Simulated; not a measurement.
# Phonon spectrum of C

Method: DFT PBE+D3(BJ), scalar-relativistic, plane waves, PAW. Cutoff 420 eV, 18×18×6 k-points (Γ-centred), Fermi-Dirac smearing of 0.15 eV. No spin polarisation. Phonons by linear response, acoustic sum rule imposed.

The cell, relaxed at this level:
```
CELL_PARAMETERS angstrom
2.46498 0.00000 0.00000
-1.23249 2.13474 0.00000
0.00000 0.00000 6.73843
ATOMIC_POSITIONS crystal
C 0.00000 0.00000 0.00250
C 0.00000 0.00000 0.50250
C 0.33333 0.66667 0.00250
C 0.66667 0.33333 0.50250
```

Without a gap, frequencies and elastic constants depend on the k mesh and the smearing, soft modes and shear constants most. Some empty bands missed the eigensolver's threshold.

Force constants from linear response on a 6×6×2 q mesh.

(1) Is the structure dynamically stable on the q mesh?

(2) Give the frequencies (cm⁻¹) at the points of high symmetry.

## Answers

(1) Yes, on this mesh: no mode is imaginary.

(2)
| point | q | frequencies |
| --- | --- | --- |
| M | 0.500 0.000 0.000 | 474 483 623 623 629 632 1330 1331 1340 1343 1391 1391 |
| K | 0.333 0.333 0.000 | 534 536 536 539 992 992 1216 1216 1217 1217 1295 1295 |
| A | 0.000 0.000 0.500 | 27 27 27 27 84 84 869 869 1561 1561 1561 1561 |
| L | 0.500 0.000 0.500 | 479 479 623 623 631 631 1331 1331 1342 1342 1391 1391 |
| H | 0.333 0.333 0.500 | 536 536 537 537 992 992 1216 1216 1217 1217 1295 1295 |

The bands only touch here, so at this level the crystal is a zero-gap semiconductor or semimetal, not an ordinary metal.

Cost: 1 run of about 64 core-minutes, on Intel Xeon Platinum 8488C (Sapphire Rapids) (shared hosts).